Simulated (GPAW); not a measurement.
# K2Se (Fm-3m) in GPAW: convergence with smearing width (eV)

Aim: find how far smearing width (eV) must go before the results for K2Se settle, at RPBE. This setting moves, with any that are tied to it; all else stays.

Everything below comes from runs of GPAW 26.7.0. Logs are shortened: lines on timing, memory, paths and dates and some standing lists are left out, and cuts for length are marked. The log counts tension as positive stress, the text compression.

## (1) The crystal as given

The structure is cubic, space group Fm-3m (No. 225). Conventional cell: a = 7.676 Å, b = 7.676 Å, c = 7.676 Å, α = 90.00°, β = 90.00°, γ = 90.00°. Se (site symmetry m-3m) has 8 K at 3.32 Å as nearest neighbours. Around K (site symmetry -43m) lie 4 Se at 3.32 Å.

## (2) With smearing width (eV) 0.5

Input file run.py:

```python
from ase import Atoms
from ase.dft.bandgap import bandgap
from ase.io import write
from ase.units import GPa
from gpaw import GPAW, PW

atoms = Atoms(['Se', 'K', 'K'],
              cell=[[0.0, 3.838, 3.838],
                    [3.838, 0.0, 3.838],
                    [3.838, 3.838, 0.0]],
              scaled_positions=[[0.0, 0.0, 0.0],
                                [0.75, 0.75, 0.75],
                                [0.25, 0.25, 0.25]],
              pbc=True)

calc = GPAW(mode=PW(600),
            xc='RPBE',
            kpts={'size': (6, 6, 6), 'gamma': True},
            occupations={'name': 'methfessel-paxton', 'width': 0.5, 'order': 1},
            nbands=22,
            convergence={'density': 1e-05, 'energy': 1e-05},
            maxiter=100,
            txt='gpaw.txt')
atoms.calc = calc
energy = atoms.get_potential_energy()
forces = atoms.get_forces()
stress = atoms.get_stress()
calc.write('gs.gpw')
write('result.traj', atoms)
print(f'Energy: {energy:.6f} eV')
print('Forces (eV/A):')
print(forces.round(4))
print('Stress (GPa):', (stress / GPa).round(3))
print('Fermi level:', round(calc.get_fermi_level(), 4), 'eV')
print(f'Gap: {bandgap(calc)[0]:.4f} eV, direct: {bandgap(calc, direct=True)[0]:.4f} eV')
```

Potentials or basis: the program's PAW data sets (release 1.2.1) made for this functional, pw.

Launch:

```console
$ OMP_NUM_THREADS=1 python run.py
```

gpaw.txt:

```text
__  _  _
 | _ |_)|_||  |
 |__||  | ||/\| - 26.7.0

Input parameters:
  mode=PW(ecut=600.0),
  convergence={'density': 1e-05, 'energy': 1e-05},
  kpts=MonkhorstPack(size=(6, 6, 6), gamma=True),
  maxiter=100,
  nbands=22,
  occupations=Occupations(name='methfessel-paxton', width=0.5, order=1),
  xc=XC(name='RPBE')

Diagonalizing LCAO Hamiltonian
Converting LCAO to pw mode

                         K

             K

       Se

Atoms  # Å, Bohr magnetons
|   | symbol |        x |        y |        z |    initial magnetic moments |
|---|--------|----------|----------|----------|-----------------------------|
| 0 |     Se | 0.000000 | 0.000000 | 0.000000 | ( 0.0000,  0.0000,  0.0000) |
| 1 |      K | 5.757000 | 5.757000 | 5.757000 | ( 0.0000,  0.0000,  0.0000) |
| 2 |      K | 1.919000 | 1.919000 | 1.919000 | ( 0.0000,  0.0000,  0.0000) |

Unit cell  # Å
| periodic |        x |        y |        z |  lengths |    angles |
|----------|----------|----------|----------|----------|-----------|
|      yes | 0.000000 | 3.838000 | 3.838000 | 5.427752 | 60.000000 |
|      yes | 3.838000 | 0.000000 | 3.838000 | 5.427752 | 60.000000 |
|      yes | 3.838000 | 3.838000 | 0.000000 | 5.427752 | 60.000000 |

Number of symmetries: 48
Symmetry operations  # r_c * U_cc + t_c -> r_c
|    | kind |            matrix            |
|----|------|------------------------------|
|  0 |  σ   |  1, 0, 0,  1, 0,-1,  1,-1, 0 |
|  1 |  C2  |  1, 0, 0,  1,-1, 0,  1, 0,-1 |
|  2 |  E   |  1, 0, 0,  0, 1, 0,  0, 0, 1 |
|  3 |  σ   |  1, 0, 0,  0, 0, 1,  0, 1, 0 |
|  4 |  C4  |  1, 0,-1,  1, 0, 0,  1,-1, 0 |
|  5 |  S6  |  1, 0,-1,  1,-1, 0,  1, 0, 0 |
|  6 |  σ   |  1, 0,-1,  0, 1,-1,  0, 0,-1 |
|  7 |  C3  |  1, 0,-1,  0, 0,-1,  0, 1,-1 |
|  8 |  S6  |  1,-1, 0,  1, 0, 0,  1, 0,-1 |
|  9 |  C4  |  1,-1, 0,  1, 0,-1,  1, 0, 0 |
| 10 |  C3  |  1,-1, 0,  0,-1, 1,  0,-1, 0 |
| 11 |  σ   |  1,-1, 0,  0,-1, 0,  0,-1, 1 |
| 12 |  σ   |  0, 1, 0,  1, 0, 0,  0, 0, 1 |
| 13 |  C4  |  0, 1, 0,  0, 1,-1, -1, 1, 0 |
| 14 |  C3  |  0, 1, 0,  0, 0, 1,  1, 0, 0 |
| 15 |  S6  |  0, 1, 0, -1, 1, 0,  0, 1,-1 |
| 16 |  C2  |  0, 1,-1,  1, 0,-1,  0, 0,-1 |
| 17 |  σ   |  0, 1,-1,  0, 1, 0, -1, 1, 0 |
| 18 |  S4  |  0, 1,-1,  0, 0,-1,  1, 0,-1 |
| 19 |  C4  |  0, 1,-1, -1, 1, 0,  0, 1, 0 |
| 20 |  C3  |  0, 0, 1,  1, 0, 0,  0, 1, 0 |
| 21 |  σ   |  0, 0, 1,  0, 1, 0,  1, 0, 0 |
| 22 |  S6  |  0, 0, 1,  0,-1, 1, -1, 0, 1 |
| 23 |  C4  |  0, 0, 1, -1, 0, 1,  0,-1, 1 |
| 24 |  S4  |  0, 0,-1,  1, 0,-1,  0, 1,-1 |
| 25 |  C3  |  0, 0,-1,  0, 1,-1,  1, 0,-1 |
| 26 |  C2  |  0, 0,-1,  0,-1, 0, -1, 0, 0 |
| 27 |  S6  |  0, 0,-1, -1, 0, 0,  0,-1, 0 |
| 28 |  S4  |  0,-1, 1,  1,-1, 0,  0,-1, 0 |
| 29 |  C4  |  0,-1, 1,  0, 0, 1, -1, 0, 1 |
| 30 |  C2  |  0,-1, 1,  0,-1, 0,  1,-1, 0 |
| 31 |  σ   |  0,-1, 1, -1, 0, 1,  0, 0, 1 |
| 32 |  C3  |  0,-1, 0,  1,-1, 0,  0,-1, 1 |
| 33 |  S6  |  0,-1, 0,  0, 0,-1, -1, 0, 0 |
| 34 |  S4  |  0,-1, 0,  0,-1, 1,  1,-1, 0 |
| 35 |  C2  |  0,-1, 0, -1, 0, 0,  0, 0,-1 |
| 36 |  C2  | -1, 1, 0,  0, 1, 0,  0, 1,-1 |
| 37 |  S6  | -1, 1, 0,  0, 1,-1,  0, 1, 0 |
| 38 |  S4  | -1, 1, 0, -1, 0, 1, -1, 0, 0 |
| 39 |  C3  | -1, 1, 0, -1, 0, 0, -1, 0, 1 |
| 40 |  S6  | -1, 0, 1,  0, 0, 1,  0,-1, 1 |
| 41 |  C2  | -1, 0, 1,  0,-1, 1,  0, 0, 1 |
| 42 |  C3  | -1, 0, 1, -1, 1, 0, -1, 0, 0 |
| 43 |  S4  | -1, 0, 1, -1, 0, 0, -1, 1, 0 |
| 44 |  C2  | -1, 0, 0,  0, 0,-1,  0,-1, 0 |
| 45 |  i   | -1, 0, 0,  0,-1, 0,  0, 0,-1 |
| 46 |  σ   | -1, 0, 0, -1, 1, 0, -1, 0, 1 |
| 47 |  C2  | -1, 0, 0, -1, 0, 1, -1, 1, 0 |

BZ-sampling:
  Number of BZ points: 216
  Number of IBZ points: 16

  Monkhorst-Pack size: [6, 6, 6]
  Monkhorst-Pack shift: [0.08333333333333333, 0.08333333333333333, 0.08333333333333333]

K-points  # in reciprocal-cell coordinates
|     |                                coordinates |     weight |
|-----|--------------------------------------------|------------|
|   0 | (  0.00000000,   0.00000000,   0.00000000) | 0.00462963 |
|   1 | (  0.16666667,   0.16666667,   0.00000000) | 0.02777778 |
|   2 | (  0.16666667,   0.16666667,   0.16666667) | 0.03703704 |
|   3 | (  0.33333333,   0.16666667,   0.16666667) | 0.05555556 |
|   4 | (  0.33333333,   0.33333333,  -0.33333333) | 0.05555556 |
|   5 | (  0.33333333,   0.33333333,   0.00000000) | 0.02777778 |
|   6 | (  0.33333333,   0.33333333,   0.16666667) | 0.11111111 |
|   7 | (  0.33333333,   0.33333333,   0.33333333) | 0.03703704 |
|   8 | (  0.50000000,   0.33333333,  -0.33333333) | 0.11111111 |
|   9 | (  0.50000000,   0.33333333,  -0.16666667) | 0.05555556 |
| ... |                                            |            |
|  15 | (  0.50000000,   0.50000000,   0.50000000) | 0.01851852 |

Plane wave coefficients: 3812
Cutoff: 600.0 eV

Spin-components: 1 (collinear spins)
Bands:           22
Projectors:      15
Spin-degeneracy: 2
Datatype:        complex128

Parallelization:
  kpt:    1
  domain: 1
  band:   1

Density:
  Valence electrons: 24.0
  Components: 1
  Grid points: [32 32 32]
  Charge: 0.0  # |e|

Potential:
  Grid points: [32 32 32]

species:
  Se:
    name:    Selenium
    Z:       34.0
    valence: 6
    core:    28
    charge:  0.0  # [|e|]
    compensation charges:
      type: gauss
      rc: 0.27  # [Å]
      lmax: 2
    cutoffs:
      filter: 1.77  # [Å]
      core: 2.67  # [Å]
    projectors
    | kind |    occ | energy [eV] | rcut [Å] |
    |------|--------|-------------|----------|
    |   4s |  2.000 |     -17.221 |    0.847 |
    |   4p |  4.000 |      -6.481 |    1.005 |
    |    s |        |       9.991 |    0.847 |
    |    p |        |      20.730 |    1.005 |
    |    d |        |       0.000 |    0.847 |

    Using partial waves for Se as LCAO basis

  K:
    name:    Potassium
    Z:       19.0
    valence: 9
    core:    10
    charge:  0.0  # [|e|]
    compensation charges:
      type: gauss
      rc: 0.35  # [Å]
      lmax: 2
    cutoffs:
      filter: 1.91  # [Å]
      core: 1.27  # [Å]
    projectors
    | kind |    occ | energy [eV] | rcut [Å] |
    |------|--------|-------------|----------|
    |   3s |  2.000 |     -35.407 |    1.122 |
    |   4s |  1.000 |      -2.277 |    1.122 |
    |   3p |  6.000 |     -18.838 |    1.106 |
    |    p |        |       8.374 |    1.106 |
    |    d |        |       0.000 |    0.937 |

    Using partial waves for K as LCAO basis

Reference energy: -98883.229697  # eV

eigensolver:
  PPCG
  Converge bands: occupied
  niter=2

density mixing:
  MSR1-Mixer
  Pratt-step length: 0.05
  Maximum mixing coefficient: 0.75
  Old densities: 10
  SVD Regularization: 0.005
  Good broyden scale: 1.0
  Trust region scale: 1.0
  Backstep threshold: 4.0
  History deletion threshold: 6.0
  Fourier metric: weight=20.0, sigma=0.015

occupation numbers:
  Methfessel-Paxton:
    width: 0.5000  # eV
    order: 1

poisson solver:
  ecut: 4800.0  # eV

xc functional:
  name: RPBE with 2 nearest neighbor stencil

convergence criteria:
[... 6 lines left out ...]
|iter     | |      energy | eigst |  dens |
|---------|-|-------------|-------|-------|
|iter:   1| |   -9.582262 | -0.08 |       |
|iter:   2| |   -9.375488 | -2.18 | -1.08 |
|iter:   3| |   -8.613904 | -1.46 | -1.12 |
|iter:   4| |   -8.616859 | -2.74 | -1.55 |
|iter:   5| |   -8.624615 | -3.46 | -1.87 |
|iter:   6| |   -8.625728 | -4.69 | -2.53 |
|iter:   7| |   -8.625914 | -5.60 | -3.19 |
|iter:   8| |   -8.625958c| -6.08 | -3.65 |
|iter:   9| |   -8.625960c| -7.30 | -4.37 |
|iter:  10| |   -8.625961c| -7.77c| -4.78 |
|iter:  11| |   -8.625961c| -8.44c| -5.69c|

Converged in 11 steps
Energy contributions relative to reference atoms: (reference = -98883.229697)

Energy contributions:
  Kinetic:           4.985022
  Coulomb:          -1.935510
  Zero:             -1.420148
  External:          0.000000
  Xc:              -10.310881
  Entropy:           0.083333
  Spinorbit:         0.000000
  ----------------------------
  Free energy:      -8.598184
  Extrapolated:     -8.625961

dipole moment: (-28.199439, -28.199439, -28.199439)  # |e|*Ang

Fermi level: 1.750
Eigenvalues  # (at kpt = [0.000, 0.000, 0.000])
| band index |      eig [eV] | occ [0-2] |
|------------|---------------|-----------|
|          0 |       -28.033 |     2.000 |
|        ... |               |           |
|          4 |       -11.588 |     2.000 |
|          5 |       -11.418 |     2.000 |
|          6 |       -11.418 |     2.000 |
|          7 |       -11.418 |     2.000 |
|          8 |        -8.545 |     2.000 |
|          9 |         1.291 |     2.028 |
[... 8 lines left out ...]
|         18 |         9.289 |    -0.000 |
|         19 |         9.289 |    -0.000 |
|        ... |               |           |
|         21 |        11.018 |    -0.000 |

Gap: 2.409 eV
Transition (v -> c):
  (s=0, k=12, n=11, [0.50, 0.50, 0.00]) -> (s=0, k=0, n=12, [0.00, 0.00, 0.00])
Direct/indirect transitions are different
Direct gap: 2.537 eV
Transition at: (s=0, k=0, n=11, [0.00, 0.00, 0.00])

Forces  # eV/Ang
|        x |        y |        z |
|----------|----------|----------|
| -0.00000 |  0.00000 | -0.00000 |  # Se   0
|  0.00000 |  0.00000 | -0.00000 |  # K    1
|  0.00000 | -0.00000 |  0.00000 |  # K    2

Stress tensor  # eV/Ang^3
|         x |         y |         z |
|-----------|-----------|-----------|
| -0.009243 |  0.000000 |  0.000000 |
|  0.000000 | -0.009243 | -0.000000 |
|  0.000000 | -0.000000 | -0.009243 |

# Writing to gs.gpw (mode='')
```

Run time: 17 s. Hardware: 1 thread of Intel Xeon Platinum 8488C (Sapphire Rapids), shared host; peak memory 0.2 GiB.

What came out:

```
Free energy            : -8.5982 eV
Pressure               : 1.5 GPa
Band gap on the k mesh : 2.41 eV, indirect (least direct gap 2.54 eV)
```

## (3) With smearing width (eV) 0.3

run.py: that of step 2 with these lines changed.

```diff
@@ -18,3 +18,3 @@
             kpts={'size': (6, 6, 6), 'gamma': True},
-            occupations={'name': 'methfessel-paxton', 'width': 0.5, 'order': 1},
+            occupations={'name': 'methfessel-paxton', 'width': 0.3, 'order': 1},
             nbands=22,
```

Potentials or basis: the program's PAW data sets (release 1.2.1) made for this functional, pw.

Launch:

```console
$ OMP_NUM_THREADS=1 python run.py
```

It took 18 s on 1 thread of Intel Xeon Platinum 8488C (Sapphire Rapids), shared host; peak memory 0.2 GiB.

Results:

| Item | Value |
| --- | --- |
| Free energy | -8.6282 eV |
| Pressure | 1.5 GPa |
| Band gap on the k mesh | 2.41 eV, indirect (least direct gap 2.54 eV) |

## (4) With smearing width (eV) 0.2

run.py: that of step 3 with these lines changed.

```diff
@@ -18,3 +18,3 @@
             kpts={'size': (6, 6, 6), 'gamma': True},
-            occupations={'name': 'methfessel-paxton', 'width': 0.3, 'order': 1},
+            occupations={'name': 'methfessel-paxton', 'width': 0.2, 'order': 1},
             nbands=22,
```

Launch:

```console
$ OMP_NUM_THREADS=1 python run.py
```

Run time: 16 s. Hardware: 1 thread of Intel Xeon Platinum 8488C (Sapphire Rapids), shared host; peak memory 0.2 GiB.

Results (log left out):

```
Free energy            : -8.6407 eV
Pressure               : 1.5 GPa
Band gap on the k mesh : 2.41 eV, indirect (least direct gap 2.54 eV)
```

## (5) With smearing width (eV) 0.15

run.py: that of step 4 with these lines changed.

```diff
@@ -18,3 +18,3 @@
             kpts={'size': (6, 6, 6), 'gamma': True},
-            occupations={'name': 'methfessel-paxton', 'width': 0.2, 'order': 1},
+            occupations={'name': 'methfessel-paxton', 'width': 0.15, 'order': 1},
             nbands=22,
```

Launch:

```console
$ OMP_NUM_THREADS=1 python run.py
```

It took 17 s on 1 thread of Intel Xeon Platinum 8488C (Sapphire Rapids), shared host; peak memory 0.2 GiB.

Results (log left out):

- Free energy: -8.6465 eV
- Pressure: 1.5 GPa
- Band gap on the k mesh: 2.41 eV, indirect (least direct gap 2.53 eV)

## (6) With smearing width (eV) 0.1

run.py: that of step 5 with these lines changed.

```diff
@@ -18,3 +18,3 @@
             kpts={'size': (6, 6, 6), 'gamma': True},
-            occupations={'name': 'methfessel-paxton', 'width': 0.15, 'order': 1},
+            occupations={'name': 'methfessel-paxton', 'width': 0.1, 'order': 1},
             nbands=22,
```

Potentials or basis: the program's PAW data sets (release 1.2.1) made for this functional, pw.

Launch:

```console
$ OMP_NUM_THREADS=1 python run.py
```

Run time: 17 s. Hardware: 1 thread of Intel Xeon Platinum 8488C (Sapphire Rapids), shared host; peak memory 0.2 GiB.

Results (log left out):

```yaml
Free_energy: -8.6518 eV
Pressure: 1.5 GPa
Band_gap_on_the_k_mesh: 2.41 eV, indirect (least direct gap 2.53 eV)
```

## (7) With smearing width (eV) 0.05

run.py: that of step 6 with these lines changed.

```diff
@@ -18,3 +18,3 @@
             kpts={'size': (6, 6, 6), 'gamma': True},
-            occupations={'name': 'methfessel-paxton', 'width': 0.1, 'order': 1},
+            occupations={'name': 'methfessel-paxton', 'width': 0.05, 'order': 1},
             nbands=22,
```

Launch:

```console
$ OMP_NUM_THREADS=1 python run.py
```

It took 17 s on 1 thread of Intel Xeon Platinum 8488C (Sapphire Rapids), shared host; peak memory 0.2 GiB.

Results (log left out):

* Free energy: -8.6580 eV
* Pressure: 1.5 GPa
* Band gap on the k mesh: 2.41 eV, indirect (least direct gap 2.53 eV)

## (8) With smearing width (eV) 0.025

run.py: that of step 7 with these lines changed.

```diff
@@ -18,3 +18,3 @@
             kpts={'size': (6, 6, 6), 'gamma': True},
-            occupations={'name': 'methfessel-paxton', 'width': 0.05, 'order': 1},
+            occupations={'name': 'methfessel-paxton', 'width': 0.025, 'order': 1},
             nbands=22,
```

Launch:

```console
$ OMP_NUM_THREADS=1 python run.py
```

Wall time 16 s (1 thread of Intel Xeon Platinum 8488C (Sapphire Rapids), shared host); peak memory 0.2 GiB.

It converged, with:

```
Free energy            : -8.6580 eV
Pressure               : 1.5 GPa
Band gap on the k mesh : 2.41 eV, indirect (least direct gap 2.53 eV)
```

## (9) With smearing width (eV) 0.01

run.py: that of step 8 with these lines changed.

```diff
@@ -18,3 +18,3 @@
             kpts={'size': (6, 6, 6), 'gamma': True},
-            occupations={'name': 'methfessel-paxton', 'width': 0.025, 'order': 1},
+            occupations={'name': 'methfessel-paxton', 'width': 0.01, 'order': 1},
             nbands=22,
```

Potentials or basis: the program's PAW data sets (release 1.2.1) made for this functional, pw.

Launch:

```console
$ OMP_NUM_THREADS=1 python run.py
```

Wall time 16 s (1 thread of Intel Xeon Platinum 8488C (Sapphire Rapids), shared host); peak memory 0.2 GiB.

Results (log left out):

```yaml
Free_energy: -8.6580 eV
Pressure: 1.5 GPa
Band_gap_on_the_k_mesh: 2.41 eV, indirect (least direct gap 2.53 eV)
```

## (10) Summary

```tsv
smearing width (eV)	energy less the tightest run, at zero smearing (meV/atom)	SCF cycles	CPU time (s)	peak memory (GiB)
0.5	10.68	11	17	0.2
0.3	5.53	11	18	0.2
0.2	3.10	11	16	0.2
0.15	1.94	11	17	0.2
0.1	1.00	11	17	0.2
0.05	0.00	11	17	0.2
0.025	0.00	11	16	0.2
0.01	0.00	11	16	0.2
```

Against the tightest run, the energy stays within 1 meV/atom from 0.05 on. The tightest run that finished is the yardstick and may itself not be fully converged.

Caveats: this smearing can pin the Fermi level at a band edge.
